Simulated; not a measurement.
# SnS (F-43m): reference runs

How does SnS come out in PBE? The cell is run as given.

Everything below comes from runs of the program. Logs are shortened: lines on timing, memory, paths and dates and some standing lists are left out, and cuts for length are marked.

### 1 The structure

Symmetry: F-43m, No. 216, cubic system. Conventional cell: a = 6.530 Å, b = 6.530 Å, c = 6.530 Å, α = 90.00°, β = 90.00°, γ = 90.00°. Around Sn (site symmetry -43m) lie 4 S at 2.83 Å. S (site symmetry -43m) has 4 Sn at 2.83 Å as nearest neighbours.

Measurements of this composition are mostly on another form, of space group No. 62.

### 2 Single point, PBE

input.yaml reads:

```yaml
crystal:
  lattice:
    - [0.0, 3.265142, 3.265142]
    - [3.265142, 0.0, 3.265142]
    - [3.265142, 3.265142, 0.0]
  atoms:
    - { symbol: Sn, position: [0.0, 0.0, 0.0] }
    - { symbol: S, position: [0.25, 0.25, 0.25] }
kpoints:
  mp_grid: { grid: [7, 7, 7] }
scf:
  occupations: { method: fermi_dirac, width: 0.05 }
hamiltonian:
  xc: pbe
  pseudopotentials: { kind: all_electron, lapw: { basis_error: 0.001 } }
output:
  forces: true
  stress: true
  eigenvalues: true
  populations: true
```

Potentials or basis: all-electron LAPW, scalar-relativistic.

Command:

```sh
dft run input.yaml --threads 1 --pin off --max-ram 3072MiB --backend cpu --events-out ev --progress --plain --runs-dir out
```

The log of the run:

```text
Warning: RAYON_NUM_THREADS=1 ignored (pool sized by the plan → 1); use --threads N
Sn: projections on atomic orbitals take those of the free atom 1s2 2s2 2p6 3s2 3p6 3d10 4s2 4p6 4d10 5s2 5p2, of charge +0.00 (hamiltonian.pseudopotentials.projection_atoms)
S: projections on atomic orbitals take those of the free atom 1s2 2s2 2p6 3s2 3p4, of charge +0.00 (hamiltonian.pseudopotentials.projection_atoms)
LAPW: plane waves up to 7.084 Å⁻¹, error target 1.0e-3 eV per atom; small_component_spin mean_spin; S in spheres of 1.255 Å, 14 of its electrons in bands, Dirac shells []; Sn in spheres of 1.573 Å, 22 of its electrons in bands, Dirac shells [] (how accurate: hamiltonian.pseudopotentials.lapw.basis_error, Limitations)
Engine: dft, aarch64-unknown-linux-gnu
Pseudopotentials: kind: all_electron
Pseudopotential: Sn, LAPW, valence charge 22, lapw/all_electron/scalar/gaussian/Sn, Koelling and Harmon's equation, gaussian nucleus
Pseudopotential: S, LAPW, valence charge 14, lapw/all_electron/scalar/gaussian/S, Koelling and Harmon's equation, gaussian nucleus
Functional definition: PBE
  parameter kappa = 0.804
  parameter beta = 0.06672455060314922
  exchange = pbe_x(kappa = kappa, mu = beta*pi^2/3)
  correlation = pbe_c(beta = beta)
Crystal: 2 atoms, lattice volume = 69.620 Å³
Basis set: ecut = 191.17388571510446 eV, 411 PW (Γ), exchange–correlation at level 2
Bands: 22, of which v1, the nominal top of the filled ones, is band 18 counted from 1 (17 counted from 0)
Symmetry: 24 space group operations
Space group: F-43m (ITA 216), of the structure as read, at distance tolerance 4.1e-5 Å
k-points: 20 of 343 (time reversal used)
Non-local potential: Sn, projectors of the file, none
Non-local potential: S, projectors of the file, none
Initial density: superposition of atomic densities (chi_scale 0.1, normalization cell, long waves kept (reshape's long-wave potential 0.00 eV rms))
Initial wavefunctions: plane waves of lowest kinetic energy (no species holds an atomic orbital)
Functional: x = pbe(κ = 0.804, μ = 0.2195149727645171), c = pbe(β = 0.06672455060314922)
iter 1 solved again at ethr=5.15e-3 eV; its pass at ethr=1.00e-1 eV (dr2=1.85e0 eV) is discarded
SCF iter   1: F=—  HF=-178953.050226 eV  |F-HF|=—  |Δ(HF+E_count)|=         —  Δρ=3.19e-2  dr2=1.85e0  ethr=5.15e-3  ⟨swp⟩=2.0  Hψ=2933  notcnv=0
preconditioner: auto → none  [insulator: Δε(μ)=1.132 eV  Ē_g=16.817 eV  σ=0.050 eV  W_gap=1.00  n_scr=14 (ndim 8)  ℏωp=19.9 eV  f_vac=0.184  D(μ)=0.00/eV (n_scr^D=0)  ε∞_Penn≈2.4]
SCF iter   2: F=—  HF=-178952.621660 eV  |F-HF|=—  |Δ(HF+E_count)|=   4.29e-1  Δρ=1.60e-2  dr2=3.20e-1  ethr=5.15e-3  ⟨swp⟩=3.0  Hψ=1467  notcnv=0
SCF iter   3: F=—  HF=-178952.464022 eV  |F-HF|=—  |Δ(HF+E_count)|=   1.58e-1  Δρ=4.85e-3  dr2=3.37e-2  ethr=8.90e-4  ⟨swp⟩=2.6  Hψ=1416  notcnv=0
iter 4 solved again at ethr=7.49e-6 eV; its pass at ethr=9.37e-5 eV (dr2=2.69e-3 eV) is discarded
SCF iter   4: F=—  HF=-178952.465007 eV  |F-HF|=—  |Δ(HF+E_count)|=         —  Δρ=1.31e-3  dr2=2.71e-3  ethr=7.49e-6  ⟨swp⟩=2.0  Hψ=2304  notcnv=0
the basis was enlarged: its passes take 117.3 KiB over the memory plan, 1 of 1 planned eigensolver slots
SCF iter   5: F=—  HF=-178952.463841 eV  |F-HF|=—  |Δ(HF+E_count)|=   1.17e-3  Δρ=5.74e-4  dr2=5.51e-4  ethr=7.49e-6  ⟨swp⟩=2.0  Hψ=1322  notcnv=0
SCF iter   6: F=—  HF=-178952.463661 eV  |F-HF|=—  |Δ(HF+E_count)|=   1.80e-4  Δρ=4.74e-5  dr2=3.77e-6  ethr=1.53e-6  ⟨swp⟩=2.0  Hψ=1321  notcnv=0
SCF iter   7: F=—  HF=-178952.463662 eV  |F-HF|=—  |Δ(HF+E_count)|=   1.32e-6  Δρ=1.26e-5  dr2=2.60e-7  ethr=1.05e-8  ⟨swp⟩=3.0  Hψ=1373  notcnv=0
SCF iter   8: F=-178952.463663 eV  HF=-178952.463663 eV  |F-HF|=2.01e-9  |Δ(HF+E_count)|=   1.73e-7  Δρ=1.79e-6  dr2=5.82e-9  ethr=7.22e-10  ⟨swp⟩=3.0  Hψ=1406  notcnv=0
SCF 1 converged in 8 iterations: F = -178952.463663 eV  dr2 = 5.82e-9
SCF converged after 8 iterations
Free energy (F): -178952.463663 eV
Harris-Foulkes:  -178952.463663 eV  (|F-HF|=2.01e-9)
Internal energy: -178952.462984 eV  (E = F + TS)
E sigma→0 (E₀):  -178952.463323 eV
Entropy (-TS):   -0.000679 eV (-0.339 meV/atom)
Fermi energy:    6.291177 eV
--- Per-component energies (eV) ---
  E_band       = -2130.086771
  E_kinetic    = 187694.180117
  E_xc         = -5193.701251
  E_electrostatic = -361452.941849  (all electrons and nuclei)
  E_smearing   = -0.000679  (= −TS)
  E_closure    = 0.000000  (closes the sum)
  E_atoms      = -178944.192787  (free atoms, spherical and without spin; not in F)
  Σ components = -178952.463663   (vs F -178952.463663, Δ=0.00e0)
  Basis errors (estimates in eV, not in F): energy 4.1e-4 per atom: plane waves 3.9e-4 (2.3e-4 summed), levels above the bands 4.6e-58, relativity 2.9e-8, radial functions 2.2e-5, core shells 9.8e-10; eigenvalues (radial functions only) 6.3e-6; not estimated: angular momenta, meshes, grids; target (lapw.basis_error) 1.0e-3; muffin-tin radii S 1.255 Å, Sn 1.573 Å
--- Forces (eV/Å), atoms counted from 1 ---
  atom   1  Sn     0.00000000    -0.00000000     0.00000000
  atom   2  S     -0.00000000     0.00000000    -0.00000000
  max |Σ_I F_I| component: 5.55e-17 eV/Å
--- Stress (GPa, compression-positive) ---
       -0.063840      -0.000000      -0.000000
       -0.000000      -0.063840       0.000000
       -0.000000       0.000000      -0.063840
  P = ⅓ Tr σ = -0.0638 GPa (-0.638 kbar)
--- Band table (eV; the first three rows and the last of 20) ---
  k-point 0: bands = ["-199.1783", "-143.9571", "-143.9571", "-143.9571", "-123.4401", "-79.2254", "-79.2254", "-79.2254", "-15.4483", "-15.4483", "-15.4483", "-15.4361", "-15.4361", "-6.7499", "1.2337", "3.8462", "3.8462", "3.8462", "8.0364", "8.0364", "8.0364", "11.6745"]
  k-point 1: bands = ["-199.1783", "-143.9571", "-143.9571", "-143.9571", "-123.4401", "-79.2254", "-79.2254", "-79.2254", "-15.4489", "-15.4475", "-15.4475", "-15.4360", "-15.4360", "-6.6614", "0.7414", "3.7422", "3.7422", "4.1025", "7.9778", "8.2227", "8.2227", "12.4246"]
  k-point 2: bands = ["-199.1783", "-143.9571", "-143.9571", "-143.9571", "-123.4401", "-79.2254", "-79.2254", "-79.2254", "-15.4504", "-15.4460", "-15.4460", "-15.4355", "-15.4355", "-6.4427", "-0.1302", "3.5364", "3.5364", "4.2682", "8.4319", "8.5510", "8.5510", "13.0435"]
  k-point 19: bands = ["-199.1783", "-143.9571", "-143.9571", "-143.9571", "-123.4401", "-79.2254", "-79.2254", "-79.2254", "-15.4540", "-15.4435", "-15.4403", "-15.4369", "-15.4344", "-6.0257", "-1.0276", "2.2883", "2.7308", "6.0528", "7.9842", "8.7787", "10.3865", "11.5891"]
--- Löwdin populations: 2 sites ---
  site symbol       q [e]
     0     Sn     49.5272
     1      S     16.4153
  spilling = 0.000871 (of n_electrons = 66.000000)
```

Wall time 7.1 s (1 thread of Arm Neoverse V2, shared host); peak memory 0.26 GiB.

Results:

```yaml
Free_energy: -178952.4637 eV
Pressure: -0.1 GPa
Band_gap_on_the_k_mesh: 0.40 eV, indirect (least direct gap 0.81 eV)
Loewdin_charges: Sn +0.47; S -0.42 e
```

Levels at points of the mesh, in eV from the valence-band top:
| k point | band 15 | band 16 | band 17 | band 18 | band 19 | band 20 | band 21 | band 22 |
| --- | --- | --- | --- | --- | --- | --- | --- | --- |
| (0.00, 0.00, 0.00) | -4.82 | -2.21 | -2.21 | -2.21 | 1.98 | 1.98 | 1.98 | 5.62 |

Caveat: spin-orbit coupling is left out, which moves the levels of the heavy elements; an odd mesh through Γ misses points on the zone boundary, where band edges often lie.
